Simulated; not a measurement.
Space group P6_3/mmc (No. 194). a = 3.210 Å, b = 3.210 Å, c = 5.138 Å, α = 90.00°, β = 90.00°, γ = 120.00°
```tsv
atom	site	symmetry	x	y	z
Mg	2c	-6m2	0.3333	0.6667	0.2500
```

Equation of state of this Mg structure (not necessarily the ground state), with shape and atoms relaxed at each volume where symmetry leaves them free. It has no gap at any of these volumes. These are results of DFT PBE, scalar-relativistic, plane waves, PAW, not measurements.

Plane waves to 420 eV, a k mesh through Γ of 15×15×8 on the computed 2-atom cell and Gaussian smearing (0.10 eV); no spin polarisation.

```csv
V (Å³/atom),E − E(largest V) (meV/atom),P (GPa)
20.174,24.31,5.97
20.862,2.81,4.13
21.550,-11.38,2.55
22.238,-19.28,1.19
22.925,-21.77,0.02
23.613,-19.61,-0.98
24.301,-13.45,-1.84
25.218,0.00,-2.81
```

**Question.** Fit a third-order Birch–Murnaghan equation to E(V).

**Answer.** V0 = 22.93 Å³/atom, B0 = 36 GPa, B0' = 4.0.

Wall times with 2 atoms in the input, where recorded: PBE fixed-volume relaxation (4 runs), 8 to 8.3 s each; PBE cell relaxation, 15 s. They ran on one thread of Arm Neoverse V1. Each time covers all that its run computed. The hosts were shared with other jobs. The program was a development build.
